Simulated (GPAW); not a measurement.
Set up this calculation in GPAW 26.7.0, as an ASE script.

```
Task                : relaxation of cell and atoms
Functional          : LDA
Potentials or basis : the program's PAW data sets (release 1.2.1) made for this functional
Cutoff              : 800 eV
Basis               : pw
k mesh              : 10 × 10 × 10
Occupations         : fermi-dirac, width 0.05 eV
Spin                : no spin polarisation
Maxiter             : 150
Optimizer           : FIRE
Fmax                : 0.02 eV/Å
Max steps           : 40
Convergence         : density=1e-05 forces=0.0001
```

The structure of ZrN lies in POSCAR:

```
ZrN
1.0
    0.0000000000      2.3000000000      2.3000000000
    2.3000000000      0.0000000000      2.3000000000
    2.3000000000      2.3000000000      0.0000000000
Zr N
1 1
Direct
    0.5000000000      0.5000000000      0.5000000000
    0.0000000000      0.0000000000      0.0000000000
```

One way to write it, as run:

run.py

```python
from ase.filters import FrechetCellFilter
from ase.io import read, write
from ase.optimize import FIRE
from gpaw import GPAW, PW

atoms = read('POSCAR')

calc = GPAW(mode=PW(800),
            xc='LDA',
            kpts={'size': (10, 10, 10), 'gamma': True},
            occupations={'name': 'fermi-dirac', 'width': 0.05},
            nbands=19,
            convergence={'density': 1e-05, 'forces': 0.0001},
            maxiter=150,
            txt='gpaw.txt')
atoms.calc = calc
opt = FIRE(FrechetCellFilter(atoms), trajectory='relax.traj', logfile='-')
done = opt.run(fmax=0.02, steps=40)
calc.write('gs.gpw')
write('result.traj', atoms)
print('Converged:', done)
print('Cell:', atoms.cell.cellpar().round(4))
print('Volume:', round(atoms.get_volume(), 4))
print(atoms.get_scaled_positions().round(5))
```

Potentials or basis: the program's PAW data sets (release 1.2.1) made for this functional, pw.

Launch:

```bash
$ OMP_NUM_THREADS=1 python run.py
```

It gave:

```
Relaxed volume                         : 11.45 Å³/atom
Relaxed cell                           : a = 3.188 Å, b = 3.188 Å, c = 3.188 Å, α = 60.00°, β = 60.00°, γ = 60.00°
Space group after relaxing (to 0.05 Å) : Fm-3m (No. 225)
Energy gained by relaxing              : 32.5 meV/atom
Ionic steps                            : 9
Pressure after relaxing                : 0.2 GPa
Band gap on the k mesh                 : none (metal or under the smearing width)
```

Caveat: the real-space grid changes only in steps as the cell moves.

Wall time 3 min on 1 thread of Arm Neoverse V1, with other jobs on the host, peak memory 0.23 GiB.
